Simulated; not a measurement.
Bulk crystal (Al₂O₃) after relaxation:

```
CELL_PARAMETERS angstrom
2.37957 1.37385 4.33164
-2.37957 1.37385 4.33164
0.00000 -2.74769 4.33164
ATOMIC_POSITIONS crystal
Al 0.85192 0.85192 0.85192
Al 0.64808 0.64808 0.64808
Al 0.14808 0.14808 0.14808
Al 0.35192 0.35192 0.35192
O 0.05639 0.44361 0.75000
O 0.75000 0.05639 0.44361
O 0.44361 0.75000 0.05639
O 0.94361 0.55639 0.25000
O 0.25000 0.94361 0.55639
O 0.55639 0.25000 0.94361
```

Miller indices refer to the conventional cell of R-3c (No. 167), a = 4.759 Å, b = 4.759 Å, c = 12.995 Å, α = 90.00°, β = 90.00°, γ = 120.00°. The bulk's gap is 7.14 eV.

The (001) slab of 18 planes, 12.2 Å thick with 15 Å of vacuum as cut; outer planes Al (top) and O (bottom).

Computed with DFT r2SCAN, scalar-relativistic, plane waves, PAW. Cutoff 500 eV; k points 6×6×1 on the computed 30-atom cell (Γ-centred); Gaussian smearing, width 0.05 eV; no spin polarisation. A dipole correction removes the field between periodic images along c.

This cut of an insulator is polar or leaves open shells, so the slab is metallic here; real surfaces compensate by reconstruction or adsorbates. The slab's middle planes relax by over 3 % too, so it holds no bulk-like region.

Results for the relaxed slab:

| Quantity | Value |
| --- | --- |
| Surface energy (mean of both faces) | 7.05 J/m² |
| Gap of the slab on the mesh | none (metal or semimetal) |
| Work function | 5.13 eV (top), 9.80 eV (bottom) |
| Dipole of the slab along +c, per cell | 0.51 e·Å |

Relaxation lowers the energy by 0.333 J/m² a face; the largest move is 0.139 Å.

```
plane (bottom to top) atoms spacing to next, bulk (Å) relaxed (Å) change (%)
                    1     O3                      0.841        0.669       -20.5
                    2     Al                      0.483        0.521        +7.9
                    3     Al                      0.841        0.988       +17.4
                    4     O3                      0.841        0.691       -17.9
                    5     Al                      0.483        0.505        +4.6
                    6     Al                      0.841        0.977       +16.1
                    7     O3                      0.841        0.691       -17.9
                    8     Al                      0.483        0.508        +5.3
                    9     Al                      0.841        0.974       +15.7
                   10     O3                      0.841        0.689       -18.1
                   11     Al                      0.483        0.510        +5.7
                   12     Al                      0.841        0.974       +15.7
                   13     O3                      0.841        0.692       -17.8
                   14     Al                      0.483        0.510        +5.6
                   15     Al                      0.841        0.970       +15.2
                   16     O3                      0.841        0.683       -18.9
                   17     Al                      0.483        0.566       +17.2
                   18     Al
```

Spin polarisation was left out, and a magnetic state may lie lower.

Wall time of the runs, where recorded: r2SCAN cell relaxation (10 atoms), 11 s on 2 threads; r2SCAN single point (2 runs, 10 to 30 atoms), 4.3 to 87 s each on 4 threads; r2SCAN relaxation (30 atoms), 20 min on 4 threads. They ran on various AMD EPYC and Intel Xeon processors. Launch command of the longest: `dft run input.yaml --threads 4 --pin off --max-ram 10240MiB --backend cpu --events-out ev --progress --plain --runs-dir out`. The times give a sense of scale, and aren't a controlled comparison. The hosts were shared, so the times are rough. The program was a development build.
